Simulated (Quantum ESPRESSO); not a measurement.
# MnPt3 (Pm-3m) in Quantum ESPRESSO: reference runs

Aim: a first look at MnPt3 with PBE, on the cell as given.

Everything below comes from runs of Quantum ESPRESSO 7.5. Logs are shortened: lines on timing, memory, paths and dates and some standing lists are left out, and cuts for length are marked.

## (1) The structure

Symmetry: Pm-3m, No. 221, cubic system. Conventional cell: a = 3.900 Å, b = 3.900 Å, c = 3.900 Å, α = 90.00°, β = 90.00°, γ = 90.00°. Pt (site symmetry 4/mmm) is surrounded by 8 Pt at 2.76 Å and 4 Mn at 2.76 Å. Mn (site symmetry m-3m) has 12 Pt at 2.76 Å as nearest neighbours.

## (2) Single point, PBE, collinear spin, ferromagnetic start

Input file pw.in:

```
&CONTROL
  calculation = 'scf'
  prefix = 'pwscf'
  outdir = './tmp'
  pseudo_dir = './pseudo'
  tprnfor = .true.
  tstress = .true.
  disk_io = 'low'
/
&SYSTEM
  ibrav = 0
  nat = 4
  ntyp = 2
  ecutwfc = 65
  ecutrho = 780
  nbnd = 45
  occupations = 'smearing'
  smearing = 'fd'
  degauss = 0.00367493
  nspin = 2
  starting_magnetization(1) = 0
  starting_magnetization(2) = 0.2667
/
&ELECTRONS
  conv_thr = 8d-10
  electron_maxstep = 120
  mixing_beta = 0.3
/
ATOMIC_SPECIES
Pt   195.0840 pt_pbe_v1.4.uspp.F.UPF
Mn    54.9380 mn_pbe_v1.5.uspp.F.UPF
CELL_PARAMETERS angstrom
   3.9000000000    0.0000000000    0.0000000000
   0.0000000000    3.9000000000    0.0000000000
   0.0000000000    0.0000000000    3.9000000000
ATOMIC_POSITIONS crystal
Pt     0.5000000000    0.5000000000    0.0000000000
Pt     0.5000000000    0.0000000000    0.5000000000
Pt     0.0000000000    0.5000000000    0.5000000000
Mn     0.0000000000    0.0000000000    0.0000000000
K_POINTS automatic
7 7 7 0 0 0
```

Input file pp_density.in:

```
&INPUTPP
  prefix = 'pwscf'
  outdir = './tmp'
  filplot = 'density.dat'
  plot_num = 0
/
&PLOT
  nfile = 1
  filepp(1) = 'density.dat'
  iflag = 3
  output_format = 6
  fileout = 'density.cube'
/
```

Input file pp_potential.in:

```
&INPUTPP
  prefix = 'pwscf'
  outdir = './tmp'
  filplot = 'potential.dat'
  plot_num = 11
/
&PLOT
  nfile = 1
  filepp(1) = 'potential.dat'
  iflag = 3
  output_format = 6
  fileout = 'potential.cube'
/
```

Input file pp_spin.in:

```
&INPUTPP
  prefix = 'pwscf'
  outdir = './tmp'
  filplot = 'spin.dat'
  plot_num = 6
/
&PLOT
  nfile = 1
  filepp(1) = 'spin.dat'
  iflag = 3
  output_format = 6
  fileout = 'spin.cube'
/
```

Potentials or basis: SSSP 1.3 efficiency PBE.

Started as:

```bash
$ OMP_NUM_THREADS=1 mpirun -n 2 pw.x -nk 2 -in pw.in > pw.out
$ OMP_NUM_THREADS=1 mpirun -n 1 pp.x -in pp_density.in > pp_density.out
$ OMP_NUM_THREADS=1 mpirun -n 1 pp.x -in pp_potential.in > pp_potential.out
$ OMP_NUM_THREADS=1 mpirun -n 1 pp.x -in pp_spin.in > pp_spin.out
```

pw.out:

```text
This program is part of the open-source Quantum ESPRESSO suite
     for quantum simulation of materials; please cite
         "P. Giannozzi et al., J. Phys.:Condens. Matter 21 395502 (2009);
         "P. Giannozzi et al., J. Phys.:Condens. Matter 29 465901 (2017);
         "P. Giannozzi et al., J. Chem. Phys. 152 154105 (2020);
     in publications or presentations arising from this work. More details at

     Message from routine setup:
     using ibrav=0 with symmetry is DISCOURAGED, use correct ibrav instead

     K-points division:     npool     =       2
     Subspace diagonalization in iterative solution of the eigenvalue problem:
     a serial algorithm will be used

     G-vector sticks info
     --------------------
     sticks:   dense  smooth     PW     G-vecs:    dense   smooth      PW
     Sum        3381    1117    333               147277    28353    4457

     Using Slab Decomposition

     bravais-lattice index     =            0
     lattice parameter (alat)  =       7.3699  a.u.
     unit-cell volume          =     400.3045 (a.u.)^3
     number of atoms/cell      =            4
     number of atomic types    =            2
     number of electrons       =        63.00
     number of Kohn-Sham states=           45
     kinetic-energy cutoff     =      65.0000  Ry
     charge density cutoff     =     780.0000  Ry
     scf convergence threshold =      8.0E-10
     mixing beta               =       0.3000
     number of iterations used =            8  plain     mixing
     Exchange-correlation=  SLA  PW   PBX  PBC
                           (   1   4   3   4   0   0   0)

     celldm(1)=   7.369932  celldm(2)=   0.000000  celldm(3)=   0.000000
     celldm(4)=   0.000000  celldm(5)=   0.000000  celldm(6)=   0.000000

     crystal axes: (cart. coord. in units of alat)
               a(1) = (   1.000000   0.000000   0.000000 )
               a(2) = (   0.000000   1.000000   0.000000 )
               a(3) = (   0.000000   0.000000   1.000000 )

     reciprocal axes: (cart. coord. in units 2 pi/alat)
               b(1) = (  1.000000  0.000000  0.000000 )
               b(2) = (  0.000000  1.000000  0.000000 )
               b(3) = (  0.000000  0.000000  1.000000 )

     PseudoPot. # 1 for Pt read from file:
     pt_pbe_v1.4.uspp.F.UPF
     Pseudo is Ultrasoft + core correction, Zval = 16.0
     Generated by new atomic code, or converted to UPF format
     Using radial grid of  985 points,  6 beta functions with:
                l(1) =   0
                l(2) =   0
                l(3) =   1
                l(4) =   1
                l(5) =   2
                l(6) =   2
     Q(r) pseudized with  8 coefficients,  rinner =    1.300   1.300   1.300
                                                       1.300   1.300

     PseudoPot. # 2 for Mn read from file:
     mn_pbe_v1.5.uspp.F.UPF
     Pseudo is Ultrasoft + core correction, Zval = 15.0
     Generated by new atomic code, or converted to UPF format
     Using radial grid of  859 points,  6 beta functions with:
                l(1) =   0
                l(2) =   0
                l(3) =   1
                l(4) =   1
                l(5) =   2
                l(6) =   2
     Q(r) pseudized with  8 coefficients,  rinner =    0.950   0.950   0.950
                                                       0.950   0.950

     atomic species   valence    mass     pseudopotential
     Pt               16.00   195.08400     Pt( 1.00)
     Mn               15.00    54.93800     Mn( 1.00)

     Starting magnetic structure
     atomic species   magnetization
     Pt              0.000
     Mn              0.267

     48 Sym. Ops., with inversion, found

   Cartesian axes

     site n.     atom                  positions (alat units)
         1        Pt     tau(   1) = (   0.5000000   0.5000000   0.0000000  )
         2        Pt     tau(   2) = (   0.5000000   0.0000000   0.5000000  )
         3        Pt     tau(   3) = (   0.0000000   0.5000000   0.5000000  )
         4        Mn     tau(   4) = (   0.0000000   0.0000000   0.0000000  )

     number of k points=    20  Fermi-Dirac smearing, width (Ry)=  0.0037
                       cart. coord. in units 2pi/alat
        k(    1) = (   0.0000000   0.0000000   0.0000000), wk =   0.0029155
        k(    2) = (   0.0000000   0.0000000   0.1428571), wk =   0.0174927
        k(    3) = (   0.0000000   0.0000000   0.2857143), wk =   0.0174927
        k(    4) = (   0.0000000   0.0000000   0.4285714), wk =   0.0174927
        k(    5) = (   0.0000000   0.1428571   0.1428571), wk =   0.0349854
        k(    6) = (   0.0000000   0.1428571   0.2857143), wk =   0.0699708
[... 12 lines left out ...]
        k(   19) = (   0.2857143   0.4285714   0.4285714), wk =   0.0699708
        k(   20) = (   0.4285714   0.4285714   0.4285714), wk =   0.0233236

     Dense  grid:   147277 G-vectors     FFT dimensions: (  72,  72,  72)

     Smooth grid:    28353 G-vectors     FFT dimensions: (  40,  40,  40)

     Check: negative core charge=   -0.000004
     Generating pointlists ...
     new r_m :   0.2917 (alat units)  2.1497 (a.u.) for type    1
     new r_m :   0.2917 (alat units)  2.1497 (a.u.) for type    2

     Initial potential from superposition of free atoms

     starting charge      60.9999, renormalised to      63.0000

     negative rho (up, down):  2.831E-01 2.834E-01
     Starting wfcs are   49 randomized atomic wfcs

     Self-consistent Calculation

     iteration #  1     ecut=    65.00 Ry     beta= 0.30
     Davidson diagonalization with overlap
     ethr =  1.00E-02,  avg # of iterations =  3.8

     negative rho (up, down):  2.708E-01 2.693E-01

     total energy              =    -842.91011553 Ry
     estimated scf accuracy    <       4.02626963 Ry

     total magnetization       =     3.87 Bohr mag/cell
     absolute magnetization    =     3.93 Bohr mag/cell

     iteration #  2     ecut=    65.00 Ry     beta= 0.30
     Davidson diagonalization with overlap
     ethr =  6.39E-03,  avg # of iterations =  1.9

     negative rho (up, down):  2.704E-01 2.687E-01
[... 157 lines left out ...]
     total energy              =    -843.40657966 Ry
     estimated scf accuracy    <          8.0E-09 Ry

     total magnetization       =     4.24 Bohr mag/cell
     absolute magnetization    =     4.51 Bohr mag/cell

     iteration # 16     ecut=    65.00 Ry     beta= 0.30
     Davidson diagonalization with overlap
     ethr =  5.08E-12,  avg # of iterations =  1.6

     negative rho (up, down):  2.654E-01 2.600E-01

     Magnetic moment per site  (integrated on atomic sphere of radius R)
     atom   1 (R=0.292)  charge= 14.0402  magn=  0.1566
     atom   2 (R=0.292)  charge= 14.0402  magn=  0.1566
     atom   3 (R=0.292)  charge= 14.0402  magn=  0.1566
     atom   4 (R=0.292)  charge= 13.6817  magn=  3.7728

     End of self-consistent calculation

 ------ SPIN UP ------------

          k = 0.0000 0.0000 0.0000 (  3575 PWs)   bands (ev):

   -60.3104 -32.1825 -32.1825 -32.1825 -31.9433 -31.9433 -31.9433 -31.8457
   -31.8457 -31.8457 -29.0360 -29.0360 -29.0360  11.0416  13.8317  14.4418
    14.4418  14.6439  14.6439  14.6439  17.4502  17.4502  17.4502  19.1824
    19.1824  20.3917  20.3917  20.5835  20.5835  20.5835  20.8931  21.3532
    21.3532  21.3532  22.5701  22.5701  22.5701  29.1742  29.1742  30.9248
    31.8372  31.8372  31.8372  32.9499  32.9499

          k = 0.0000 0.0000 0.1429 (  3555 PWs)   bands (ev):

   -60.3104 -32.1733 -32.1733 -32.1667 -31.9460 -31.9460 -31.9440 -31.8627
   -31.8522 -31.8522 -29.0374 -29.0365 -29.0365  11.3062  13.9998  14.5194
    14.6495  14.7401  14.7996  14.7996  17.3008  17.5571  17.5571  19.0301
    19.2371  19.8251  19.8251  20.1460  20.2857  20.5806  20.6723  20.7045
    20.7045  21.3539  21.4245  23.8547  23.8547  29.0226  29.3557  31.6465
    31.8685  31.8685  32.2645  32.3971  33.1387
[... 147 lines left out ...]
   -60.3103 -32.2711 -32.1094 -32.0836 -32.0822 -31.9395 -31.9027 -31.8578
   -31.8570 -31.8345 -29.0388 -29.0371 -29.0369  14.0460  14.3804  14.4806
    14.5847  16.7147  16.7456  17.0397  17.4175  17.5123  17.5410  17.6999
    17.9899  18.1031  18.2189  18.3451  18.4708  19.9131  20.2093  20.2340
    20.6054  20.7920  21.7742  22.3521  23.1242  26.5138  27.2968  28.1431
    29.4652  35.7042  36.1629  36.4385  36.5311

          k = 0.4286 0.4286 0.4286 (  3542 PWs)   bands (ev):

   -60.3103 -32.3042 -32.1116 -32.1108 -32.1108 -31.9003 -31.9003 -31.8348
   -31.8348 -31.8337 -29.0368 -29.0359 -29.0359  13.9495  14.1348  14.1348
    14.1769  16.8986  16.8986  17.0994  17.2188  17.4521  17.4521  17.7456
    17.7456  19.1877  19.1877  19.2566  19.5159  20.3201  20.3201  20.4632
    20.4632  20.9184  21.5205  21.7729  21.7729  26.2195  26.2195  26.9464
    28.3539  35.8922  35.9787  36.0154  36.0154

 ------ SPIN DOWN ----------

          k = 0.0000 0.0000 0.0000 (  3575 PWs)   bands (ev):

   -56.0302 -32.0438 -32.0438 -32.0438 -31.8001 -31.8001 -31.8001 -31.7041
   -31.7041 -31.7041 -24.8596 -24.8596 -24.8596  11.1502  13.9606  14.8124
    14.8124  14.8887  14.8887  14.8887  18.1389  18.1389  18.1389  19.8614
    19.8614  21.0416  21.5156  21.5156  21.5156  22.7643  22.7643  22.7643
    23.0458  23.0458  23.4479  23.4479  23.4479  29.6110  29.6110  32.0351
    32.3305  32.3305  32.3305  32.9168  32.9168

          k = 0.0000 0.0000 0.1429 (  3555 PWs)   bands (ev):

   -56.0302 -32.0347 -32.0347 -32.0281 -31.8028 -31.8028 -31.8008 -31.7214
   -31.7106 -31.7106 -24.8608 -24.8599 -24.8599  11.4144  14.1293  14.8637
    14.9745  15.0351  15.0428  15.0428  17.9939  18.1608  18.1608  19.6202
    19.8854  20.4891  20.4891  20.7986  21.5163  21.5614  22.6733  22.6733
    22.9568  22.9864  23.4438  24.5060  24.5060  29.3453  30.0530  32.2730
    32.2730  32.3426  32.5732  32.8531  33.2574
[... 147 lines left out ...]
   -56.0301 -32.1373 -31.9657 -31.9391 -31.9379 -31.8032 -31.7661 -31.7144
   -31.7136 -31.6904 -24.8625 -24.8616 -24.8611  14.2042  14.5703  14.7524
    14.8065  16.8651  16.8720  17.3193  17.5303  17.8355  18.0153  18.0915
    18.4528  18.6627  19.1463  19.3394  20.0367  20.7234  22.1634  22.2265
    22.5870  22.6558  23.0842  23.7809  24.1474  27.0989  27.8728  28.6719
    30.3562  36.0574  36.2542  36.5005  36.5359

          k = 0.4286 0.4286 0.4286 (  3542 PWs)   bands (ev):

   -56.0300 -32.1707 -31.9671 -31.9659 -31.9659 -31.7641 -31.7641 -31.6909
   -31.6909 -31.6897 -24.8613 -24.8607 -24.8607  14.1327  14.3407  14.3407
    14.4556  17.0002  17.0002  17.1985  17.6977  18.0778  18.0778  18.7099
    18.7099  19.5610  19.7113  19.7113  20.4280  21.0718  21.7119  21.7119
    22.7383  22.7383  23.2203  23.3093  23.3093  26.8544  26.8544  27.5140
    29.4635  35.8657  35.9657  36.0328  36.0328

     the Fermi energy is    20.8206 ev

!    total energy              =    -843.40657967 Ry
     estimated scf accuracy    <          7.1E-11 Ry
     smearing contrib. (-TS)   =      -0.00168195 Ry
     internal energy E=F+TS    =    -843.40489772 Ry

     The total energy is F=E-TS. E is the sum of the following terms:
     one-electron contribution =    -158.12296691 Ry
     hartree contribution      =     129.73660531 Ry
     xc contribution           =    -197.50665876 Ry
     ewald contribution        =    -617.51187736 Ry

     total magnetization       =     4.24 Bohr mag/cell
     absolute magnetization    =     4.51 Bohr mag/cell

     convergence has been achieved in  16 iterations

     negative rho (up, down):  2.654E-01 2.600E-01

     Forces acting on atoms (cartesian axes, Ry/au):

     atom    1 type  1   force =     0.00000000    0.00000000    0.00000000
     atom    2 type  1   force =     0.00000000    0.00000000    0.00000000
     atom    3 type  1   force =     0.00000000    0.00000000    0.00000000
     atom    4 type  2   force =     0.00000000    0.00000000    0.00000000

     Total force =     0.000000     Total SCF correction =     0.000000

     Computing stress (Cartesian axis) and pressure

     negative rho (up, down):  2.654E-01 2.600E-01
          total   stress  (Ry/bohr**3)                   (kbar)     P=       40.50
   0.00027533   0.00000000   0.00000000           40.50        0.00        0.00
   0.00000000   0.00027533   0.00000000            0.00       40.50        0.00
   0.00000000   0.00000000   0.00027533            0.00        0.00       40.50

=------------------------------------------------------------------------------=
   JOB DONE.
=------------------------------------------------------------------------------=
```

Run time: 2 min. Hardware: 2 MPI ranks of Arm Neoverse V1, shared host; peak memory 0.8 GiB.

Results:

```yaml
Free_energy: -11475.1311 eV
Pressure: 4.1 GPa
Band_gap_on_the_k_mesh: none (metal or under the smearing width)
Net_moment: 4.24 μB per cell
Absolute_moment: 4.51 μB per cell
Site_moments: Pt +0.16; Mn +3.77 μB
Valence_electrons_inside_the_program's_atomic_spheres: Pt 14.04; Mn 13.68
```

Levels at points of the mesh, in eV from the Fermi level:
Spin up:
```csv
k point,band 30,band 31,band 32,band 33,band 34,band 35,band 36,band 37
"(0.00, 0.00, 0.00)",-0.24,0.07,0.53,0.53,0.53,1.75,1.75,1.75
```
Spin down:
| k point | band 25 | band 26 | band 27 | band 28 | band 29 | band 30 | band 31 | band 32 | band 33 | band 34 |
| --- | --- | --- | --- | --- | --- | --- | --- | --- | --- | --- |
| (0.00, 0.00, 0.00) | -0.96 | 0.22 | 0.69 | 0.69 | 0.69 | 1.94 | 1.94 | 1.94 | 2.23 | 2.23 |

Spin-orbit coupling is left out, which matters for the levels of Pt.
